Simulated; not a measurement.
# Zn2SeS (R3m): reference runs

Reference runs on Zn2SeS: the cell as given and a disturbed copy.

Program: an electronic-structure code. These are calculated values, not measurements. Logs are shortened: lines on timing, memory, paths and dates and some standing lists are left out, and cuts for length are marked.

### 1 The crystal as given

It takes space group R3m (No. 160, trigonal). Conventional cell: a = 3.907 Å, b = 3.907 Å, c = 19.151 Å, α = 90.00°, β = 90.00°, γ = 120.00°. Se (site symmetry 3m) is surrounded by 4 Zn at 2.42 to 2.45 Å. Zn (site symmetry 3m) has 3 S at 2.37 Å and 1 Se at 2.45 Å as nearest neighbours. Around Zn (site symmetry 3m) lie 1 S at 2.33 Å and 3 Se at 2.42 Å. Around S (site symmetry 3m) lie 4 Zn at 2.33 to 2.37 Å.

The cell comes from a database or a generator and needn't be the stable form of this composition.

### 2 Single point, PBE

Contents of input.yaml:

```yaml
crystal:
  lattice:
    - [1.9537496344, 1.1279978773, 6.383653157]
    - [-1.9537496344, 1.1279978773, 6.383653157]
    - [0.0, -2.2559957547, 6.383653157]
  atoms:
    - { symbol: Se, position: [0.62452694, 0.62452694, 0.62452694] }
    - { symbol: Zn, position: [0.49637739, 0.49637739, 0.49637739] }
    - { symbol: Zn, position: [0.00374386, 0.00374386, 0.00374386] }
    - { symbol: S, position: [0.12535081, 0.12535081, 0.12535081] }
hamiltonian:
  xc: pbe
  pseudopotentials: { kind: paw }
kpoints:
  mp_grid: { grid: [8, 8, 8] }
scf:
  occupations: { method: fermi_dirac, width: 0.05 }
output:
  forces: true
  stress: true
  eigenvalues: true
```

Potentials or basis: built-in PAW.

Launch:

```
dft run input.yaml --threads 2 --pin off --max-ram 5120MiB --backend cpu --events-out ev --progress --plain --runs-dir out
```

Log:

```text
Warning: RAYON_NUM_THREADS=2 ignored (pool sized by the plan → 2); use --threads N
basis.fft_grid_basis auto: the FFT boxes are laid along the combinations [[1, 0, -1], [0, 1, -1], [0, 0, 1]] of the cell's own vectors, 3.907, 3.907 and 6.771 Å long. The dense box has 27×27×48 points. Along the cell's own vectors, as sized, it would have 48×48×48, 3.16 times as many. Of the 6 symmetry operations that the crystal satisfies within crystal.symmetry.tolerance (time reversal apart; of a slab, those that keep its plane) the dense box along the cell's own vectors carries 6, and the one as laid loses 4 of those. basis.fft_grid_basis: typed keeps the cell's own vectors: state it where this run's energies or levels are differenced outside the engine with another run's, or held beside a run that keeps those vectors.
Engine: dft, aarch64-unknown-linux-gnu
Pseudopotentials: kind: paw
Pseudopotential: Se, paw, valence charge 16, recommended cutoff 420 eV (normal), Se.paw
Pseudopotential: Zn, paw, valence charge 12, recommended cutoff 420 eV (normal), Zn.paw
Pseudopotential: S, paw, valence charge 6, recommended cutoff 420 eV (normal), S.paw
Functional definition: PBE
  parameter kappa = 0.804
  parameter beta = 0.06672455060314922
  exchange = pbe_x(kappa = kappa, mu = beta*pi^2/3)
  correlation = pbe_c(beta = beta)
Crystal: 4 atoms, lattice volume = 84.411 Å³
Basis set: ecut = 420 eV, 1701 PW (Γ), FFT grids on a1−a3, a2−a3, a3, exchange–correlation on 54×54×96 points (8 copies of the dense FFT grid, shifted against one another)
Bands: 28, of which v1, the nominal top of the filled ones, is band 23 counted from 1 (22 counted from 0)
Symmetry: 6 space group operations
Space group: R3m (ITA 160), of the structure as read, at distance tolerance 4.4e-5 Å
k-points: 65 of 512 (time reversal used)
Non-local potential: Se, projectors of the file, l = 0: 2, l = 1: 2, l = 2: 3, l = 3: 1
Non-local potential: Zn, projectors of the file, l = 0: 2, l = 1: 2, l = 2: 3, l = 3: 1
Non-local potential: S, projectors of the file, l = 0: 2, l = 1: 2, l = 2: 2
PAW form: soft (Blöchl's): semilocal exchange-correlation on the pseudo side does not see the compensation charge
PAW one-centre angular grid: Se, 590 points (default); XC on 64 Gauss nodes
PAW one-centre angular grid: Zn, 590 points (default); XC on 64 Gauss nodes
PAW one-centre angular grid: S, 110 points (default); XC on 64 Gauss nodes
Initial density: superposition of atomic densities (neutral atoms: chi_scale 0, normalization atom), corrected by the library's trained network
Initial wavefunctions: pseudopotential atomic-orbital guess
Functional: x = pbe(κ = 0.804, μ = 0.2195149727645171), c = pbe(β = 0.06672455060314922)
SCF iter   1: F=—  HF=-13012.200684 eV  |F-HF|=—  |Δ(HF+E_count)|=         —  Δρ=7.27e-4  dr2=6.91e-4  ethr=1.77e-3  ⟨swp⟩=5.9  Hψ=8422  notcnv=0
preconditioner: auto → Resta (q_TF=auto, 2.466 Å⁻¹)  ε∞=5.9  [insulator: Δε(μ)=1.486 eV  Ē_g=10.920 eV  σ=0.050 eV  W_gap=1.00  n_scr=22 (ndim 8)  ℏωp=24.2 eV  f_vac=0.070  D(μ)=0.00/eV (n_scr^D=0)  ε∞_Penn≈5.9]
SCF iter   2: F=—  HF=-13012.200502 eV  |F-HF|=—  |Δ(HF+E_count)|=   1.82e-4  Δρ=4.90e-4  dr2=2.84e-4  ethr=1.50e-6  ⟨swp⟩=2.0  Hψ=3839  notcnv=0
SCF iter   3: F=—  HF=-13012.200560 eV  |F-HF|=—  |Δ(HF+E_count)|=   5.81e-5  Δρ=3.56e-4  dr2=5.59e-5  ethr=6.18e-7  ⟨swp⟩=2.0  Hψ=3252  notcnv=0  defer=3
SCF iter   4: F=—  HF=-13012.200504 eV  |F-HF|=—  |Δ(HF+E_count)|=   5.55e-5  Δρ=1.02e-4  dr2=9.35e-6  ethr=1.22e-7  ⟨swp⟩=2.0  Hψ=3252  notcnv=0
SCF iter   5: F=—  HF=-13012.200531 eV  |F-HF|=—  |Δ(HF+E_count)|=   2.69e-5  Δρ=5.59e-5  dr2=2.72e-6  ethr=2.03e-8  ⟨swp⟩=2.0  Hψ=3252  notcnv=0
SCF iter   6: F=—  HF=-13012.200532 eV  |F-HF|=—  |Δ(HF+E_count)|=   4.89e-7  Δρ=1.89e-5  dr2=6.83e-7  ethr=5.91e-9  ⟨swp⟩=2.0  Hψ=2817  notcnv=0
SCF iter   7: F=-13012.200532 eV  HF=-13012.200532 eV  |F-HF|=7.01e-8  |Δ(HF+E_count)|=   4.52e-7  Δρ=6.43e-6  dr2=5.81e-8  ethr=2.17e-10  ⟨swp⟩=6.3  Hψ=9337  notcnv=0
SCF 1 converged in 7 iterations: F = -13012.200532 eV  dr2 = 5.81e-8
SCF converged after 7 iterations
Free energy (F): -13012.200532 eV
Harris-Foulkes:  -13012.200532 eV  (|F-HF|=7.01e-8)
Internal energy: -13012.200532 eV  (E = F + TS)
E sigma→0 (E₀):  -13012.200532 eV
Fermi energy:    7.345822 eV
--- Per-component energies (eV) ---
  E_band       = -374.385690
  E_kinetic    = 488.705810
  E_local      = -6651.038872  (includes V_loc(G=0)·N_el)
  E_nonlocal   = 660.927730
  E_hartree    = 2998.562555
  E_xc         = -476.078231
  E_vxc        = -290.077929  (∫ρ·V_xc dr)
  E_paw        = -6167.643697  (= ΣΔE_a)
  E_vpaw       = -580.029286  (= ΣTr[D̂ρ^β])
  E_aug_tail   = -0.001275  (compensation charges beyond the density's cutoff)
  E_ewald      = -3865.634553
  E_smearing   = -0.000000  (= −TS)
  E_closure    = -0.000000  (closes the sum)
  Σ components = -13012.200532   (vs F -13012.200532, Δ=0.00e0)
--- Forces (eV/Å), atoms counted from 1 ---
  atom   1  Se     0.00000000     0.00000000    -0.03980222
  atom   2  Zn     0.00000000     0.00000000    -0.01602132
  atom   3  Zn     0.00000000    -0.00000000     0.02410455
  atom   4  S      0.00000000    -0.00000000     0.03173311
  max |Σ_I F_I| component: 1.41e-5 eV/Å
--- Stress (GPa, compression-positive) ---
        2.254557       0.000000       0.000000
       -0.000000       2.254557      -0.000000
        0.000000      -0.000000       2.301201
  P = ⅓ Tr σ = 2.2701 GPa (22.701 kbar)
--- Band table (eV; the first three rows and the last of 65) ---
  k-point 0: bands = ["-40.2128", "-40.2084", "-40.2084", "-40.2000", "-40.2000", "-6.8361", "-5.9694", "-0.1108", "-0.1108", "-0.0706", "0.0848", "0.0848", "0.3318", "0.3318", "0.4381", "0.4381", "0.5526", "1.0969", "5.3745", "5.3745", "6.3624", "6.5594", "6.5594", "8.0493", "9.3902", "12.4486", "12.4486", "12.5092"]
  k-point 1: bands = ["-40.2128", "-40.2084", "-40.2084", "-40.2000", "-40.2000", "-6.7350", "-5.9198", "-0.1107", "-0.0866", "-0.0531", "0.0841", "0.1073", "0.3142", "0.3317", "0.4118", "0.4367", "0.5595", "1.2735", "4.6465", "5.2178", "5.4916", "6.1781", "6.3059", "8.9569", "10.1709", "12.0896", "12.5526", "12.8353"]
  k-point 2: bands = ["-40.2127", "-40.2084", "-40.2084", "-40.2000", "-40.1998", "-6.4626", "-5.8074", "-0.0995", "-0.0268", "-0.0009", "0.0798", "0.1594", "0.2984", "0.3319", "0.3895", "0.4394", "0.5831", "1.6454", "3.4909", "4.0063", "4.8778", "5.6406", "5.7725", "10.0058", "10.7535", "11.6652", "12.6632", "13.6150"]
  k-point 64: bands = ["-40.2128", "-40.2084", "-40.2084", "-40.2000", "-40.2000", "-6.4560", "-6.4251", "-0.0918", "-0.0918", "-0.0516", "0.0291", "0.0865", "0.0865", "0.3141", "0.3141", "0.4292", "0.4292", "3.3045", "3.5547", "5.5322", "5.5322", "6.3215", "6.3215", "9.2581", "9.7744", "12.8290", "12.9342", "12.9342"]
```

Run time: 7.9 s. Hardware: 2 threads of Arm Neoverse V1, shared host; peak memory 0.41 GiB.

Results:

* Free energy: -13012.2005 eV
* Pressure: 2.3 GPa
* Largest force: 0.040 eV/Å
* Band gap on the k mesh: 1.49 eV, direct

Forces on the atoms (eV/Å):
```
Se   0.000  0.000 -0.040
Zn   0.000  0.000 -0.016
Zn   0.000  0.000  0.024
S    0.000  0.000  0.032
```

Levels at points of the mesh, in eV from the valence-band top:
```csv
k point,band 19,band 20,band 21,band 22,band 23,band 24,band 25,band 26,band 27,band 28
"(0.00, 0.00, 0.00)",-1.18,-1.18,-0.20,0.00,0.00,1.49,2.83,5.89,5.89,5.95
"(0.00, 0.00, -0.50)",-4.63,-2.73,-2.49,-2.09,-1.43,3.67,4.07,5.49,5.71,7.59
"(0.00, -0.50, -0.50)",-4.83,-2.46,-2.40,-1.03,-0.95,2.74,3.01,3.60,6.47,6.49
"(-0.50, -0.50, -0.50)",-3.00,-1.03,-1.03,-0.24,-0.24,2.70,3.22,6.27,6.37,6.37
```

### 3 Single point, PBE (atoms moved at random, drawn with an rms of 0.05 Å)

Contents of input.yaml:

```yaml
crystal:
  lattice:
    - [1.9537496344, 1.1279978773, 6.383653157]
    - [-1.9537496344, 1.1279978773, 6.383653157]
    - [0.0, -2.2559957547, 6.383653157]
  atoms:
    - { symbol: Se, position: [0.633729, 0.623122, 0.622804] }
    - { symbol: Zn, position: [0.491182, 0.494252, 0.490902] }
    - { symbol: Zn, position: [0.006468, 0.002497, 0.006271] }
    - { symbol: S, position: [0.118681, 0.114887, 0.133534] }
hamiltonian:
  xc: pbe
  pseudopotentials: { kind: paw }
kpoints:
  mp_grid: { grid: [8, 8, 8] }
scf:
  occupations: { method: fermi_dirac, width: 0.05 }
output:
  forces: true
  stress: true
  eigenvalues: true
```

Potentials or basis: built-in PAW.

Launch:

```
dft run input.yaml --threads 2 --pin off --max-ram 5120MiB --backend cpu --events-out ev --progress --plain --runs-dir out
```

Wall time 31 s (2 threads of Arm Neoverse V1, shared host); peak memory 0.71 GiB.

It converged, with:

| Item | Value |
| --- | --- |
| Free energy | -13012.1279 eV |
| Pressure | 2.7 GPa |
| Largest force | 0.782 eV/Å |
| Band gap on the k mesh | 1.31 eV, direct |

Forces in eV/Å, atoms in the order of the input:
```
Se  -0.094 -0.146 -0.695
Zn   0.086 -0.205  0.528
Zn   0.079  0.112 -0.574
S   -0.071  0.238  0.741
```

Stress tensor (GPa, compression positive):
```
 2.66 -0.26  0.17
-0.26  2.46 -0.06
 0.17 -0.06  3.03
```

Levels at points of the mesh, in eV from the valence-band top:
```tsv
k point	band 19	band 20	band 21	band 22	band 23	band 24	band 25	band 26	band 27	band 28
(0.00, 0.00, 0.00)	-1.46	-1.36	-0.26	-0.04	0.00	1.31	2.75	5.67	5.75	5.81
(0.00, 0.00, -0.50)	-4.72	-2.85	-2.47	-2.39	-1.42	3.34	4.08	5.27	5.73	7.47
(0.00, -0.50, 0.00)	-4.70	-2.90	-2.44	-2.36	-1.42	3.46	4.06	5.27	5.64	7.55
(0.00, -0.50, -0.50)	-4.92	-2.66	-2.52	-1.06	-1.02	2.56	2.87	3.57	6.33	6.44
(-0.50, 0.00, 0.00)	-4.64	-2.92	-2.42	-2.37	-1.42	3.42	4.03	5.29	5.64	7.53
(-0.50, 0.00, -0.50)	-4.93	-2.65	-2.52	-1.07	-1.02	2.58	2.87	3.57	6.40	6.42
(-0.50, -0.50, 0.00)	-4.94	-2.67	-2.51	-1.06	-1.01	2.53	2.86	3.59	6.33	6.43
(-0.50, -0.50, -0.50)	-2.86	-1.35	-1.25	-0.23	-0.19	2.44	3.20	5.98	6.04	6.22
```

A k mesh can miss the band edges.
